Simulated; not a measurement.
Crystal: NiPt.

```
Pt Ni
1.0
     2.70994    0.00000    0.00000
     0.00000    2.70994    0.00000
     0.00000    0.00000    3.57832
Pt Ni
1 1
Direct
  0.00000 0.00000 0.00000
  0.50000 0.50000 0.50000
```

The cell comes from a database or a generator and needn't be the stable form of this composition.

Program: an electronic-structure code. Alike in all runs: task band structure; potentials or basis all-electron LAPW, scalar-relativistic; spin collinear, ferromagnetic start; cell as given; k mesh 10 × 10 × 8; cutoff (eV) 291; smearing fermi-dirac 0.05 eV; basis error allowed 0.001 eV/atom.

Q: Order these runs on this cell by their pressure, lowest first.
A. level r2SCAN
B. level LDA
C. level PBEsol

A: B (-11.9 GPa), C (-5.4 GPa), A (0.0 GPa).

Time and hardware: 3 timed runs behind this took 2.3 to 2.6 min of wall time each, on 2 threads of Intel Xeon Platinum 8259CL (Skylake/Cascade Lake) or Intel Xeon at 2.5 GHz (Skylake/Cascade Lake). Shared hosts; development build.
